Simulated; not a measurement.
CdSnAs2:

```
CELL_PARAMETERS angstrom
-3.07305 3.07305 6.02116
3.07305 -3.07305 6.02116
3.07305 3.07305 -6.02116
ATOMIC_POSITIONS crystal
Sn 0.50000 0.50000 0.00000
Sn 0.25000 0.75000 0.50000
Cd 0.75000 0.25000 0.50000
Cd 0.00000 0.00000 0.00000
As 0.87500 0.37964 0.00464
As 0.12964 0.12500 0.50464
As 0.37500 0.87036 0.99536
As 0.62036 0.62500 0.49536
```

The cell is a database's computed one.

Base run:

| Quantity | Value |
| --- | --- |
| Program | unnamed code |
| Functional | HSE06 |
| Potentials or basis | built-in PAW |
| Cutoff | 420 eV |
| Density cutoff | 1680 eV |
| k mesh | 4 × 4 × 4 |
| Occupations | fermi-dirac, width 0.05 eV |
| Spin | no spin polarisation |

Its results: band gap on the k mesh 0.20 eV, direct; largest force 0.071 eV/Å.

Task: The run is repeated on the same cell with these changes: functional from HSE06 to LDA; k mesh from 4 × 4 × 4 to 6 × 6 × 6. What comes out?

Result: Band gap on the k mesh 0.12 eV, direct; largest force 0.186 eV/Å.

Several settings changed at once, so the effect can't be laid on one alone.

Caveats: spin-orbit coupling is left out, which moves the levels of the heavy elements; the PAW data sets come from PBE, with cores solved anew for the run's functional, which leaves a small shift of forces and pressure; the k mesh misses the band edges, so the gap on the mesh is wider than the one along the path (some runs).

Not every run made on this cell is shown here.

Wall-clock times with 8 atoms in the input: LDA band structure, 74 s on 4 threads of Arm Neoverse V2; HSE06 band structure, 6.1 min on one NVIDIA H100 GPU, with 2 threads of AMD EPYC 7R13 (Zen 3). Each time covers all that its run computed. The hosts were shared with other jobs. The program was a development build.
